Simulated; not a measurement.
**YRh: one atom moved over a plane**

These are results of DFT r2SCAN, scalar-relativistic, plane waves, PAW, not measurements. Settings: plane waves to 500 eV, k-mesh 14×14×14 (Γ-centred), Gaussian smearing 0.15 eV. No spin polarisation. Energies are free energies at this smearing, counted from the undisturbed cell; pressure is positive in compression.

Reference structure (as given, not relaxed at this level; it stands at 1.0 GPa, and it needn't be the usual structure):

```
CELL_PARAMETERS angstrom
3.40700 0.00000 0.00000
0.00000 3.40700 0.00000
0.00000 0.00000 3.40700
ATOMIC_POSITIONS crystal
Y 0.50000 0.50000 0.50000
Rh 0.00000 0.00000 0.00000
```

Atom 1 (Y) is moved by p along (0.707, 0.707, 0.000) and q along (0.000, 0.000, 1.000) (Å), all else fixed. Points are written (p, q).

Energy above the undisturbed cell in eV/cell (a dash: not computed):

| p \ q | -0.200 | -0.100 | 0.000 | 0.100 | 0.200 |
| --- | --- | --- | --- | --- | --- |
| -0.200 | 0.16 | ? | 0.08 | ? | 0.16 |
| -0.100 | 0.10 | 0.04 | 0.02 | 0.04 | 0.10 |
| 0.000 | ? | 0.02 | 0.00 | 0.02 | ? |
| 0.100 | 0.10 | 0.04 | 0.02 | 0.04 | 0.10 |
| 0.200 | 0.16 | ? | 0.08 | ? | 0.16 |

Q: Fill in the withheld energies.

A: (-0.200, -0.100): 0.10; (-0.200, 0.100): 0.10; (0.000, -0.200): 0.08; (0.000, 0.200): 0.08; (0.200, -0.100): 0.10; (0.200, 0.100): 0.10.

Time and hardware: 9 of the runs behind this (r2SCAN single point; inputs of 2 atoms) needed 15 s to 3.4 min of wall time each (median 89 s), on one thread of Arm Neoverse V1. Launch command: `dft run input.yaml --threads 1 --pin off --max-ram 2560MiB --backend cpu --events-out ev --progress --plain --runs-dir out`. The hosts were shared, so the times are rough. The program was a development build.
